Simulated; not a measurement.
Input for the program (plane-wave DFT, PAW):

```yaml
crystal:
  lattice:
    - [-2.3103729113, 2.3103729113, 8.2005175698]
    - [2.3103729113, -2.3103729113, 8.2005175698]
    - [2.3103729113, 2.3103729113, -8.2005175698]
  atoms:
    - { symbol: Ca, position: [0.5, 0.0, 0.5] }
    - { symbol: Ca, position: [0.0, 0.5, 0.5] }
    - { symbol: Ca, position: [0.3258245087, 0.3258245087, 0.0] }
    - { symbol: Ca, position: [0.6741754913, 0.6741754913, 0.0] }
    - { symbol: Bi, position: [0.1371091023, 0.1371091023, 0.0] }
    - { symbol: Bi, position: [0.8628908977, 0.8628908977, 0.0] }
basis:
  ecutwfc: 420
kpoints:
  mp_grid: { grid: [10, 10, 10] }
hamiltonian:
  xc: pbesol
scf:
  occupations: { method: gaussian, width: 0.1 }
output:
  forces: true
  stress: true
  eigenvalues: true
relax:
  adjacent_minimum: "off"
  f_tol: 0.01
  max_steps: 30
  cell: { stress_tol: 0.1, fix: [volume] }
```

Run as
```bash
dft run input.yaml --threads 1 --pin off --max-ram 2560MiB --backend cpu --events-out ev --progress --plain --runs-dir out
```

Computed with DFT PBEsol, scalar-relativistic, plane waves, PAW.

From the run's log, abridged:

```
Pseudopotentials: kind: paw
Pseudopotential: Ca, paw, valence charge 10, recommended cutoff 420 eV (normal)
Pseudopotential: Bi, paw, valence charge 15, recommended cutoff 420 eV (normal)
Functional definition: PBEsol
Crystal: 6 atoms, lattice volume = 175.092 Å³
Basis set: ecut = 420 eV, 3427 PW (Γ), FFT grids on a1+a3, a2+a3, a3, exchange–correlation on 64×64×120 points (8 copies of the dense FFT grid, shifted against one another)
Bands: 42, of which v1, the nominal top of the filled ones, is band 35 counted from 1 (34 counted from 0)
Symmetry: 16 space group operations
Space group: I4/mmm (ITA 139), of the structure as read, at distance tolerance 5.6e-5 Å
k-points: 102 of 1000
Initial density: superposition of atomic densities (neutral atoms: chi_scale 0, normalization atom), corrected by the library's trained network
Initial wavefunctions: pseudopotential atomic-orbital guess
Functional: x = pbesol(κ = 0.804, μ = 0.12345679), c = pbesol(β = 0.046)
SCF iter   1: F=—  HF=-31663.605263 eV  |F-HF|=—  |Δ(HF+E_count)|=         —  Δρ=3.20e-3  dr2=4.45e-2  ethr=1.77e-3  ⟨swp⟩=10.9  Hψ=21106  notcnv=0
SCF iter   2: F=—  HF=-31663.602428 eV  |F-HF|=—  |Δ(HF+E_count)|=   2.83e-3  Δρ=1.84e-3  dr2=1.84e-2  ethr=6.36e-5  ⟨swp⟩=1.7  Hψ=5296  notcnv=0  defer=5
SCF iter   3: F=—  HF=-31663.598919 eV  |F-HF|=—  |Δ(HF+E_count)|=   3.51e-3  Δρ=5.23e-4  dr2=2.14e-3  ethr=2.63e-5  ⟨swp⟩=3.0  Hψ=7696  notcnv=0  defer=5
SCF iter   4: F=—  HF=-31663.598517 eV  |F-HF|=—  |Δ(HF+E_count)|=   4.02e-4  Δρ=1.49e-4  dr2=1.10e-4  ethr=3.05e-6  ⟨swp⟩=2.0  Hψ=4646  notcnv=0  defer=5
SCF iter   5: F=—  HF=-31663.598494 eV  |F-HF|=—  |Δ(HF+E_count)|=   2.28e-5  Δρ=6.66e-5  dr2=1.54e-5  ethr=1.57e-7  ⟨swp⟩=2.3  Hψ=6474  notcnv=0  defer=5
SCF iter   6: F=—  HF=-31663.598498 eV  |F-HF|=—  |Δ(HF+E_count)|=   3.43e-6  Δρ=1.77e-5  dr2=1.73e-6  ethr=2.21e-8  ⟨swp⟩=2.0  Hψ=4524  notcnv=0  defer=39
SCF iter   7: F=—  HF=-31663.598498 eV  |F-HF|=—  |Δ(HF+E_count)|=   4.21e-8  Δρ=5.61e-6  dr2=1.14e-7  ethr=2.47e-9  ⟨swp⟩=2.0  Hψ=4769  notcnv=0  defer=44
SCF iter   8: F=-31663.598498 eV  HF=-31663.598498 eV  |F-HF|=7.73e-9  |Δ(HF+E_count)|=   9.86e-9  Δρ=1.41e-6  dr2=1.22e-8  ethr=1.43e-10  ⟨swp⟩=11.9  Hψ=20024  notcnv=0
SCF 1 converged in 8 iterations: F = -31663.598498 eV  dr2 = 1.22e-8
relax step   1: F+E_penalty+E_count = -31663.59849778 eV  Δ(F+E_penalty+E_count) = +0.000e0 eV  max|allowed force component| = 4.064e-2 eV/Å  Δτ_max = 0.0000 Å  P = +3.818 GPa  Ω = 175.092 Å³  fix = [volume]  reactions: volume +3.818 GPa (8 SCF iters, dr2 threshold 1.00e-7 eV, accepted)
Initial density: handed on by an earlier stage of this run
Initial wavefunctions: those handed on with the density
SCF iter   1: F=—  HF=-31663.599523 eV  |F-HF|=—  |Δ(HF+E_count)|=         —  Δρ=6.52e-4  dr2=1.02e-3  ethr=1.18e-6  ⟨swp⟩=3.0  Hψ=23413  notcnv=0
SCF iter   2: F=—  HF=-31663.599273 eV  |F-HF|=—  |Δ(HF+E_count)|=   2.50e-4  Δρ=3.41e-4  dr2=2.83e-4  ethr=1.18e-6  ⟨swp⟩=2.0  Hψ=6068  notcnv=0
SCF iter   3: F=—  HF=-31663.599178 eV  |F-HF|=—  |Δ(HF+E_count)|=   9.48e-5  Δρ=6.60e-5  dr2=1.44e-5  ethr=4.04e-7  ⟨swp⟩=2.0  Hψ=6436  notcnv=0
SCF iter   4: F=—  HF=-31663.599209 eV  |F-HF|=—  |Δ(HF+E_count)|=   3.10e-5  Δρ=1.86e-5  dr2=1.20e-6  ethr=2.05e-8  ⟨swp⟩=2.3  Hψ=6442  notcnv=0
SCF iter   5: F=-31663.599209 eV  HF=-31663.599209 eV  |F-HF|=4.47e-8  |Δ(HF+E_count)|=   1.71e-7  Δρ=6.33e-6  dr2=9.22e-8  ethr=2.48e-10  ⟨swp⟩=7.7  Hψ=19873  notcnv=0
SCF 2 converged in 5 iterations: F = -31663.599209 eV  dr2 = 9.22e-8
relax step   2: F+E_penalty+E_count = -31663.59920898 eV  Δ(F+E_penalty+E_count) = -7.112e-4 eV  max|allowed force component| = 4.107e-2 eV/Å  Δτ_max = 0.0121 Å  P = +3.742 GPa  Ω = 175.092 Å³  energy of the carried Pulay correction = +3.394e-18 eV  fix = [volume]  reactions: volume +3.742 GPa (5 SCF iters, dr2 threshold 1.74e-7 eV, accepted)
SCF iter   1: F=—  HF=-31663.599546 eV  |F-HF|=—  |Δ(HF+E_count)|=         —  Δρ=3.15e-4  dr2=3.22e-4  ethr=3.57e-7  ⟨swp⟩=3.2  Hψ=22147  notcnv=0
SCF iter   2: F=—  HF=-31663.599480 eV  |F-HF|=—  |Δ(HF+E_count)|=   6.61e-5  Δρ=1.59e-4  dr2=8.71e-5  ethr=3.57e-7  ⟨swp⟩=2.2  Hψ=6330  notcnv=0
SCF iter   3: F=—  HF=-31663.599471 eV  |F-HF|=—  |Δ(HF+E_count)|=   8.88e-6  Δρ=2.65e-5  dr2=3.09e-6  ethr=1.24e-7  ⟨swp⟩=2.0  Hψ=6421  notcnv=0
SCF iter   4: F=—  HF=-31663.599470 eV  |F-HF|=—  |Δ(HF+E_count)|=   4.62e-7  Δρ=7.80e-6  dr2=1.92e-7  ethr=4.41e-9  ⟨swp⟩=2.6  Hψ=7446  notcnv=0
SCF iter   5: F=-31663.599470 eV  HF=-31663.599470 eV  |F-HF|=2.42e-8  |Δ(HF+E_count)|=   5.13e-8  Δρ=2.64e-6  dr2=3.43e-8  ethr=1.51e-10  ⟨swp⟩=6.8  Hψ=15380  notcnv=0
SCF 3 converged in 5 iterations: F = -31663.599470 eV  dr2 = 3.43e-8
relax step   3: F+E_penalty+E_count = -31663.59947019 eV  Δ(F+E_penalty+E_count) = -2.612e-4 eV  max|allowed force component| = 2.392e-3 eV/Å  Δτ_max = 0.0060 Å  P = +3.762 GPa  Ω = 175.092 Å³  fix = [volume]  reactions: volume +3.762 GPa (5 SCF iters, dr2 threshold 1.05e-7 eV, accepted)
Initial wavefunctions: pseudopotential atomic-orbital guess (no wavefunctions were taken with the density)
SCF iter   1: F=—  HF=-31663.599432 eV  |F-HF|=—  |Δ(HF+E_count)|=         —  Δρ=1.04e-5  dr2=4.25e-8  ethr=9.23e-7  ⟨swp⟩=3.0  Hψ=31425  notcnv=0
SCF iter   2: F=—  HF=-31663.599469 eV  |F-HF|=—  |Δ(HF+E_count)|=   3.68e-5  Δρ=5.32e-6  dr2=2.08e-8  ethr=6.08e-11  ⟨swp⟩=3.7  Hψ=11739  notcnv=0
SCF iter   3: F=—  HF=-31663.599469 eV  |F-HF|=—  |Δ(HF+E_count)|=   1.49e-8  Δρ=1.20e-6  dr2=5.69e-9  ethr=2.96e-11  ⟨swp⟩=2.0  Hψ=4587  notcnv=0
SCF iter   4: F=—  HF=-31663.599469 eV  |F-HF|=—  |Δ(HF+E_count)|=   1.15e-9  Δρ=7.59e-7  dr2=8.01e-10  ethr=8.13e-12  ⟨swp⟩=2.0  Hψ=4729  notcnv=0
SCF iter   5: F=-31663.599469 eV  HF=-31663.599469 eV  |F-HF|=7.28e-12  |Δ(HF+E_count)|=  1.02e-10  Δρ=2.37e-7  dr2=5.96e-11  ethr=1.00e-12  ⟨swp⟩=7.3  Hψ=18071  notcnv=0
SCF 4 converged in 5 iterations: F = -31663.599469 eV  dr2 = 5.96e-11
SCF converged after 5 iterations
Free energy (F): -31663.599469 eV
Harris-Foulkes:  -31663.599469 eV  (|F-HF|=7.28e-12)
Internal energy: -31663.589552 eV  (E = F + TS)
E sigma→0 (E₀):  -31663.594510 eV
Entropy (-TS):   -0.009917 eV (-1.653 meV/atom)
Fermi energy:    9.283990 eV
--- Per-component energies (eV) ---
  E_band       = -727.637846
  E_kinetic    = 1728.549872
  E_local      = -5985.528594  (includes V_loc(G=0)·N_el)
  E_nonlocal   = 1377.432492
  E_hartree    = 1979.897583
  E_xc         = -845.490607
  E_vxc        = -972.432312  (∫ρ·V_xc dr)
  E_paw        = -24368.225384  (= ΣΔE_a)
  E_vpaw       = -835.453437  (= ΣTr[D̂ρ^β])
  E_aug_tail   = -0.000964  (compensation charges beyond the density's cutoff)
  E_ewald      = -5550.878632
  E_core_change = 0.654682  (= ΣΔE_core)
  E_smearing   = -0.009917  (= −TS)
--- Forces (eV/Å), atoms counted from 1 ---
  atom   1  Ca     0.00000000     0.00000000     0.00000000
  atom   2  Ca     0.00000000     0.00000000     0.00000000
  atom   3  Ca     0.00000000     0.00000000     0.00250894
  atom   4  Ca     0.00000000     0.00000000    -0.00250894
  atom   5  Bi     0.00000000     0.00000000    -0.00175657
  atom   6  Bi     0.00000000     0.00000000     0.00175657
--- Stress (GPa, compression-positive) ---
        3.758914       0.000000       0.000000
        0.000000       3.758914       0.000000
        0.000000       0.000000       3.766818
  P = ⅓ Tr σ = 3.7615 GPa (37.615 kbar)
--- Band table (eV; the first three rows and the last of 102) ---
  k-point 0: bands = ["-32.0043", "-31.9986", "-31.7337", "-31.6414", "-13.2093", "-13.1580", "-13.1402", "-13.1402", "-13.1339", "-13.1339", "-13.0921", "-13.0921", "-12.9398", "-12.8677", "-12.8274", "-12.8263", "-12.8179", "-12.8149", "-12.8149", "-12.8088", "-12.7723", "-12.7723", "-12.7625", "-12.6481", "-12.6132", "-12.6132", "-1.8065", "-1.2855", "5.2319", "7.7989", "7.8392", "7.8392", "7.9696", "8.4353", "8.4353", "9.8600", "10.1457", "10.3261", "10.3973", "10.8803", "10.8803", "11.1061"]
  k-point 1: bands = ["-32.0039", "-31.9988", "-31.7293", "-31.6458", "-13.2129", "-13.1666", "-13.1491", "-13.1446", "-13.1438", "-13.1134", "-13.0994", "-13.0812", "-12.9440", "-12.8850", "-12.8165", "-12.8164", "-12.8124", "-12.8120", "-12.8077", "-12.7844", "-12.7829", "-12.7671", "-12.7637", "-12.6484", "-12.6448", "-12.6117", "-1.7335", "-1.2578", "5.3625", "7.3036", "7.4552", "7.6136", "7.9432", "8.0086", "8.6435", "10.0618", "10.2363", "10.4834", "10.7577", "10.8352", "11.0466", "11.3702"]
  k-point 2: bands = ["-32.0029", "-31.9991", "-31.7176", "-31.6572", "-13.2226", "-13.1795", "-13.1729", "-13.1610", "-13.1517", "-13.1081", "-13.0983", "-13.0078", "-12.9561", "-12.9179", "-12.8434", "-12.8149", "-12.8144", "-12.8070", "-12.7967", "-12.7743", "-12.7644", "-12.7493", "-12.7356", "-12.6985", "-12.6489", "-12.6071", "-1.5478", "-1.1994", "5.7224", "6.6054", "6.9000", "7.1992", "7.3191", "7.8265", "8.8672", "10.2919", "10.4059", "10.4308", "10.6128", "11.5344", "11.5657", "11.8249"]
  k-point 101: bands = ["-32.0039", "-31.9991", "-31.7337", "-31.6414", "-13.2218", "-13.1436", "-13.1436", "-13.1284", "-13.1214", "-13.1214", "-13.1002", "-13.1002", "-12.9393", "-12.8989", "-12.8276", "-12.8276", "-12.8272", "-12.8265", "-12.8187", "-12.8177", "-12.7607", "-12.7607", "-12.7399", "-12.6478", "-12.6131", "-12.6131", "-1.5793", "-1.5400", "5.7432", "6.7448", "7.9154", "7.9154", "8.1432", "8.2886", "8.2886", "9.5295", "10.4163", "10.5531", "10.8144", "11.0204", "11.2775", "11.2775"]
--- Relaxed structure (3 steps of the walk, 3 accepted, 1 SCFs on fresh bases) ---
  F+E_penalty+E_count = -31663.59946852 eV   max|allowed force component| = 2.509e-3 eV/Å   (the final SCF, on the basis selected at the relaxed cell)
  cell:  # Å, volume = 175.0916 Å³
    - [-2.30653887, 2.30653887, 8.22780278]
    - [2.30653887, -2.30653887, 8.22780278]
    - [2.30653887, 2.30653887, -8.22780278]
  atoms:
    - { symbol: Ca, position: [0.5, 0.0, 0.5] }
    - { symbol: Ca, position: [0.0, 0.5, 0.5] }
    - { symbol: Ca, position: [0.32580973, 0.32580973, 0.0] }
    - { symbol: Ca, position: [0.67419026, 0.67419026, 0.0] }
    - { symbol: Bi, position: [0.13748576, 0.13748576, 0.0] }
    - { symbol: Bi, position: [0.86251423, 0.86251423, 0.0] }
```

The relaxation met its thresholds.

The run took 3 min on 1 thread of Arm Neoverse V1, with other jobs on the host, peak memory 0.76 GiB.

Spin–orbit coupling is left out, which can shift energies with elements as heavy as these.